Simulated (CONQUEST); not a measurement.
# ZrPRu under changes of volume

One of the cells (15.268 Å³/atom); the others are scaled copies at fixed shape and fractional positions:

```
Ru Zr P
1.0
     3.88284    0.00000    0.00000
     0.00000    6.45151    0.00000
     0.00000    0.00000    7.31374
Ru Zr P
4 4 4
Direct
  0.75000 0.65089 0.06099
  0.75000 0.15089 0.43901
  0.25000 0.84911 0.56099
  0.25000 0.34911 0.93901
  0.25000 0.47895 0.31829
  0.75000 0.02105 0.81829
  0.25000 0.97895 0.18171
  0.75000 0.52105 0.68171
  0.75000 0.77598 0.37939
  0.75000 0.27598 0.12061
  0.25000 0.22402 0.62061
  0.25000 0.72402 0.87939
```

The cell comes from a database or a generator and needn't be the stable form of this composition.

```yaml
Program: CONQUEST 1.3
Functional: LDA
Potentials_or_basis: PseudoDojo NC LDA, DZP, grid of 40 × 64 × 72 points
k_mesh: 5 × 3 × 3
Occupations: fermi-dirac, width 0.05 eV
Spin: no spin polarisation
```

```tsv
volume (Å³/atom)	energy over the lowest point (meV/atom)	pressure (GPa)	largest force (eV/Å)
14.351	17.93	10.3	0.236
14.657	3.80	4.6	0.176
14.962	0.00	-0.7	0.122
15.268	?	?	?
15.573	19.26	-9.3	0.079
15.878	40.38	-12.9	0.110
16.184	68.05	-16.1	0.133
```

**Question.** What does the run at 15.268 Å³/atom give?

**Answer.** Energy over the lowest point 5.52 meV/atom; pressure -5.1 GPa; largest force 0.059 eV/Å.

Worked out: A Birch-Murnaghan fit of order 3 (a polynomial in V^(-2/3)) to the other rows has its minimum at 14.93 Å³/atom with B0 = V·E''(V) = 240 GPa and B' = 4.6 at fixed shape and positions, which overstates the stiffness. It gives 5.54 meV/atom at 15.268 Å³/atom, against the run's 5.52, and -dE/dV = -5.1 GPa, against -5.1.

Energies are extrapolated to zero smearing.

Caveats: the basis of atomic orbitals isn't converged, which shifts pressures, moduli and gaps.

Cost: 7 timed runs behind this (LDA equation of state) took 2.9 to 3.5 min of wall time each (median 3.4 min), on one thread of Intel Xeon Platinum 8488C (Sapphire Rapids). Launch command: `OMP_NUM_THREADS=1 Conquest`. The hosts were shared with other jobs, which can slow a run.
